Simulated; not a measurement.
# TaS2: response to strain

TaS2 is deformed so: equal xx and yy strain of -3 %. What stress and forces result, by LAPW, PAW and all-electron datasets made for the crystal?

Computed with an electronic-structure code (DFT LDA, scalar-relativistic, unless a step's input says otherwise).

**1. Starting point**

The structure is trigonal, space group P-3m1 (No. 164). Conventional cell: a = 3.350 Å, b = 3.350 Å, c = 5.860 Å, α = 90.00°, β = 90.00°, γ = 120.00°. Ta (site symmetry -3m) has 6 S at 2.43 Å as nearest neighbours. S (site symmetry 3m) has 3 Ta at 2.43 Å as nearest neighbours.

As a file:

```cif
data_structure
_symmetry_space_group_name_H-M 'P-3m1'
_symmetry_Int_Tables_number 164
_cell_length_a 3.3500
_cell_length_b 3.3500
_cell_length_c 5.8600
_cell_angle_alpha 90.000
_cell_angle_beta 90.000
_cell_angle_gamma 120.000
_cell_volume 56.95
loop_
_atom_site_label
_atom_site_type_symbol
_atom_site_symmetry_multiplicity
_atom_site_Wyckoff_symbol
_atom_site_fract_x
_atom_site_fract_y
_atom_site_fract_z
_atom_site_occupancy
Ta1 Ta 1 a 0.00000 0.00000 0.00000 1
S1 S 2 d 0.33333 0.66667 0.25000 1
```

The file gives the conventional cell by its symmetry; the runs use the cell typed in the input.

Atoms are numbered in the order of the input: Ta1, S2, S3.

**2. After the deformation**

Space group P-3m1 before, P-3m1 after.

**3. LAPW, all electrons**

The input, input.yaml:

```yaml
crystal:
  lattice:
    - [3.249502057, 0.0, 0.0]
    - [-1.6247510285, 2.814151331, 0.0]
    - [0.0, 0.0, 5.86]
  atoms:
    - { symbol: Ta, position: [0.0, 0.0, 0.0] }
    - { symbol: S, position: [0.3333333333, 0.6666666667, 0.25] }
    - { symbol: S, position: [0.6666666667, 0.3333333333, 0.75] }
kpoints:
  mp_grid: { grid: [9, 9, 5] }
  band_path:
    path:
      - [0.0, 0.0, 0.0]
      - [0.5, 0.0, 0.0]
      - [0.3333333333, 0.3333333333, 0.0]
      - [0.0, 0.0, 0.0]
      - [0.0, 0.0, 0.5]
      - [0.5, 0.0, 0.5]
      - [0.3333333333, 0.3333333333, 0.5]
      - [0.0, 0.0, 0.5]
      - [0.5, 0.0, 0.5]
    npoints: 5
scf:
  occupations: { method: fermi_dirac, width: 0.03 }
hamiltonian:
  xc: lda
  pseudopotentials: { kind: all_electron, lapw: { basis_error: 0.001 } }
output:
  forces: true
  stress: true
  eigenvalues: true
```

The run is started by

```
$ dft run input.yaml --threads 1 --pin off --max-ram 6144MiB --backend cpu --events-out ev --progress --plain --runs-dir out
```

Log (excerpt; [...] marks lines left out):

```text
LAPW: plane waves up to 8.837 Å⁻¹, error target 1.0e-3 eV per atom; small_component_spin mean_spin; S in spheres of 1.018 Å, 14 of its electrons in bands, Dirac shells []; Ta in spheres of 1.363 Å, 43 of its electrons in bands, Dirac shells []
[...]
Pseudopotentials: kind: all_electron
Pseudopotential: Ta, LAPW, valence charge 43, Koelling and Harmon's equation, gaussian nucleus
Pseudopotential: S, LAPW, valence charge 14, Koelling and Harmon's equation, gaussian nucleus
Functional definition: SPW92
[...]
Crystal: 3 atoms, lattice volume = 53.587 Å³
Basis set: ecut = 297.5051001733653 eV, 635 PW (Γ), exchange–correlation at level 2
Bands: 43, of which v1, the nominal top of the filled ones, is band 36 counted from 1 (35 counted from 0)
Symmetry: 12 space group operations
Space group: P-3m1 (ITA 164), of the structure as read, at distance tolerance 3.8e-5 Å
k-points: 50 of 405
[...]
SCF iter   1: F=—  HF=-445983.815531 eV  |F-HF|=—  |Δ(HF+E_count)|=         —  Δρ=4.44e-2  dr2=1.29e0  ethr=1.82e-3  ⟨swp⟩=2.0  Hψ=14000  notcnv=0
[...]
the basis was enlarged: its passes take 209.8 KiB over the memory plan, 1 of 1 planned eigensolver slots
[...]
SCF iter   8: F=-445983.245224 eV  HF=-445983.245224 eV  |F-HF|=6.40e-10  |Δ(HF+E_count)|=   3.50e-8  Δρ=2.84e-6  dr2=3.05e-9  ethr=4.69e-10  ⟨swp⟩=2.0  Hψ=6092  notcnv=0
[...]
NSCF: frozen V_eff on 41 k-points
SCF converged after 8 iterations
Free energy (F): -445983.245224 eV
[...]
E sigma→0 (E₀):  -445983.242666 eV
Entropy (-TS):   -0.005117 eV (-1.706 meV/atom)
Fermi energy:    13.972444 eV
[...]
--- Forces (eV/Å), atoms counted from 1 ---
  atom   1  Ta     0.00000000    -0.00000000     0.00000000
  atom   2  S      0.00000000    -0.00000000     1.68901636
  atom   3  S     -0.00000000     0.00000000    -1.68901636
[...]
--- Stress (GPa, compression-positive) ---
       10.410735      -0.000000       0.000000
       -0.000000      10.410735       0.000000
        0.000000       0.000000      13.082492
  P = ⅓ Tr σ = 11.3013 GPa (113.013 kbar)
--- Band table (eV; the first three rows and the last of 50) ---
[...]
```

Wall time 36 s (1 thread of Arm Neoverse V2, shared host); peak memory 0.45 GiB.

Result: pressure 11.30 GPa; no gap; largest force 1.689 eV/Å.

**4. PAW with frozen cores**

The input, input.yaml:

```yaml
crystal:
  lattice:
    - [3.249502057, 0.0, 0.0]
    - [-1.6247510285, 2.814151331, 0.0]
    - [0.0, 0.0, 5.86]
  atoms:
    - { symbol: Ta, position: [0.0, 0.0, 0.0] }
    - { symbol: S, position: [0.3333333333, 0.6666666667, 0.25] }
    - { symbol: S, position: [0.6666666667, 0.3333333333, 0.75] }
kpoints:
  mp_grid: { grid: [9, 9, 5] }
scf:
  occupations: { method: fermi_dirac, width: 0.03 }
hamiltonian:
  xc: lda
  pseudopotentials: { kind: paw }
output:
  forces: true
  stress: true
  eigenvalues: true
  efg: { contact_densities: true }
  write_density: true
  write_potential: true
  elf: true
  volumetric_format: npy
```

The run is started by

```
$ dft run input.yaml --threads 1 --pin off --max-ram 6144MiB --backend cpu --events-out ev --progress --plain --runs-dir out
```

Log (excerpt; [...] marks lines left out):

```text
Ta: output.efg is read without spin–orbit coupling, which moves field gradients at and beside such atoms by some per cent and up to a factor of two; PAW files take it under magnetization.noncollinear and magnetization.spin_orbit
[...]
Pseudopotentials: kind: paw
Pseudopotential: Ta, paw, valence charge 13, recommended cutoff 420 eV (normal)
Pseudopotential: S, paw, valence charge 6, recommended cutoff 420 eV (normal)
Functional definition: SPW92
[...]
Crystal: 3 atoms, lattice volume = 53.587 Å³
Basis set: ecut = 420 eV, 1087 PW (Γ)
Bands: 17, of which v1, the nominal top of the filled ones, is band 13 counted from 1 (12 counted from 0)
Symmetry: 12 space group operations
Space group: P-3m1 (ITA 164), of the structure as read, at distance tolerance 3.8e-5 Å
k-points: 50 of 405
[...]
       10.540573       0.000000       0.000000
        0.000000      10.540573       0.000000
       -0.000000       0.000000      13.237024
  P = ⅓ Tr σ = 11.4394 GPa (114.394 kbar)
--- PAW observables at the nuclei: V_zz in 10²¹ V/m², potentials from the cell's mean, atoms counted from 1 ---
  atom   1  Ta V_zz =   -19.577148   η = 0.0000   by run symmetry: allowed
            electrostatic potential = -14490.177563 V   contact ρ = 8123687.346654 e/Å³
  atom   2  S  V_zz =    -1.524528   η = 0.0000   by run symmetry: allowed
            electrostatic potential = -1639.125137 V   contact ρ = 19605.570576 e/Å³
  atom   3  S  V_zz =    -1.524528   η = 0.0000   by run symmetry: allowed
            electrostatic potential = -1639.125137 V   contact ρ = 19605.570576 e/Å³
--- Band table (eV; the first three rows and the last of 50) ---
  k-point 0: bands = ["-57.1124", "-23.7163", "-23.6029", "-23.6029", "-4.1387", "-1.8669", "3.9393", "7.0402", "7.0402", "9.8985", "10.7898", "10.7898", "11.2963", "11.3530", "11.3530", "15.6712", "15.6712"]
[...]
```

Run time: 5.3 s. Hardware: 1 thread of Arm Neoverse V2, shared host; peak memory 0.39 GiB.

Read from it: pressure 11.44 GPa; no gap; largest force 1.707 eV/Å; Vzz Ta1 -19.58 (η = 0.00), S2 -1.52 (η = 0.00) (10²¹ V/m²).

Density in a lattice plane of the grid's cell (edges 3.25 and 5.86 Å, at 0.000 of the third edge), which holds Ta.

Ten even steps from ' ' (0.02 e/Å³) to '@' (4.35 e/Å³):
```
@@@@%%==..          ..==%%@@
%%##==::..          ..::==##
::::....      ..      ....::
          ..........        
          ..........        
              ..            
                            
                            
                            
                            
                            
                            
                            
              ..            
          ..........        
          ..........        
::::....      ..      ....::
%%##==::..          ..::==##
@@@@%%==..          ..==%%@@
##@@@@++::          ::++@@@@
```
Columns run along the first of these edges and rows up along the second, over one cell in 14 and 20 even steps from the bottom left corner. Atoms in the plane (fractional): Ta at (0.00, 0.00).

ELF in the same plane.

Ten even steps from '0' (0.00) to '9' (0.78):
```
46873234323786
99742367632479
54334789874334
11247999997421
12358999998532
11357999997531
01136899986311
00013567653100
00001122211000
00000000000000
00001122211000
00013567653100
01136899986311
11357999997531
12358999998532
11247999997421
54334789874334
99742367632479
46873234323786
02784123214872
```
Columns run along the first of these edges and rows up along the second, over one cell in 14 and 20 even steps from the bottom left corner. Atoms in the plane (fractional): Ta at (0.00, 0.00).

Both are smooth fields of the valence electrons: close to the nuclei they are not physical.

Outside the cores ELF peaks at 0.94 beside S, off the lines to its neighbours, 0.9 Å from S.

**5. All-electron PAW on datasets made for the crystal**

input.yaml, as its differences from that of step 4:

```diff
@@ -15,3 +15,3 @@
   xc: lda
-  pseudopotentials: { kind: paw }
+  pseudopotentials: { kind: all_electron, datasets: crystal }
 output:
@@ -21,5 +21 @@
   efg: { contact_densities: true }
-  write_density: true
-  write_potential: true
-  elf: true
-  volumetric_format: npy
```

The run is started by

```
$ dft run input.yaml --threads 1 --pin off --max-ram 6144MiB --backend cpu --events-out ev --progress --plain --runs-dir out
```

Log (excerpt; [...] marks lines left out):

```text
[...]
band count auto-derived: 26 (N_el = 39.0; filled up to band 20; 24 by the electrons, moments and atoms)
Ta: output.efg is read without spin–orbit coupling, which moves field gradients at and beside such atoms by some per cent and up to a factor of two; PAW files take it under magnetization.noncollinear and magnetization.spin_orbit
[...]
Pseudopotentials: kind: all_electron
Pseudopotential: Ta, paw, valence charge 27, recommended cutoff 420 eV (normal), Koelling and Harmon's equation, gaussian nucleus
Pseudopotential: S, paw, valence charge 6, recommended cutoff 420 eV (normal), Koelling and Harmon's equation, gaussian nucleus
Functional definition: SPW92
[...]
Crystal: 3 atoms, lattice volume = 53.587 Å³
Basis set: ecut = 420 eV, 1087 PW (Γ)
Bands: 26, of which v1, the nominal top of the filled ones, is band 20 counted from 1 (19 counted from 0)
Symmetry: 12 space group operations
[...]
  atom   2  S      0.00000000    -0.00000000     1.68932084
  atom   3  S     -0.00000000     0.00000000    -1.68932084
[...]
--- Stress (GPa, compression-positive) ---
       10.405731       0.000000       0.000000
        0.000000      10.405731       0.000000
        0.000000       0.000000      13.078579
  P = ⅓ Tr σ = 11.2967 GPa (112.967 kbar)
--- PAW observables at the nuclei: V_zz in 10²¹ V/m², potentials from the cell's mean, atoms counted from 1 ---
  atom   1  Ta V_zz =   -19.328484   η = 0.0000   by run symmetry: allowed
            electrostatic potential = -14483.989312 V   contact ρ = 8119554.680228 e/Å³
  atom   2  S  V_zz =    -1.543892   η = 0.0000   by run symmetry: allowed
            electrostatic potential = -1635.782113 V   contact ρ = 19623.339681 e/Å³
  atom   3  S  V_zz =    -1.543892   η = 0.0000   by run symmetry: allowed
            electrostatic potential = -1635.782113 V   contact ρ = 19623.339681 e/Å³
--- Band table (eV; the first three rows and the last of 50) ---
[... band rows left out ...]
[...]
```

Run time: 21 s. Hardware: 1 thread of Arm Neoverse V2, shared host; peak memory 0.71 GiB.

In short: pressure 11.30 GPa; no gap; largest force 1.689 eV/Å; Vzz Ta1 -19.33 (η = 0.00), S2 -1.54 (η = 0.00) (10²¹ V/m²).

**6. Stress and forces compared**

Stress (GPa, compression positive):

```
          method     xx     yy     zz    yz    xz    xy
            LAPW  10.41  10.41  13.08  0.00  0.00  0.00
             PAW  10.54  10.54  13.24  0.00  0.00  0.00
crystal datasets  10.41  10.41  13.08  0.00  0.00  0.00
```

Forces (eV/Å):

```
atom  LAPW x  LAPW y  LAPW z  PAW x  PAW y   PAW z  crystal datasets x  crystal datasets y  crystal datasets z
 Ta1   0.000   0.000   0.000  0.000  0.000   0.000               0.000               0.000               0.000
  S2   0.000   0.000   1.689  0.000  0.000   1.707               0.000               0.000               1.689
  S3   0.000   0.000  -1.689  0.000  0.000  -1.707               0.000               0.000              -1.689
```

| method | pressure (GPa) | largest force (eV/Å) | Vzz Ta1 (10²¹ V/m²) | Vzz S2 (10²¹ V/m²) | SCF cycles, all passes |
| --- | --- | --- | --- | --- | --- |
| LAPW | 11.30 | 1.689 | – | – | 8 |
| PAW | 11.44 | 1.707 | -19.58 | -1.52 | 6 |
| crystal datasets | 11.30 | 1.689 | -19.33 | -1.54 | 8 |

**7. Outcome**

```
                                 quantity                                              value
                                 pressure  LAPW 11.30, PAW 11.44, crystal datasets 11.30 GPa
largest shear or deviatoric stress (LAPW)                                           1.78 GPa
```

In words: The largest part of the stress beyond the pressure is 1.78 GPa in size, in the zz component; the atoms are carried along and not relaxed. No run of the undeformed cell stands beside it, so the pressure holds what the given cell had before the change. PAW: stress within 0.15 GPa of LAPW, forces within 18 meV/Å. Crystal datasets: stress within 0.01 GPa of LAPW, forces within 1 meV/Å. Spin-orbit coupling is left out, though the cell holds Ta; in elements this heavy it can shift bands and gaps by tenths of an eV. TaS2 has an odd count of electrons, so a run without spin can force a false metal and spoil its energy.
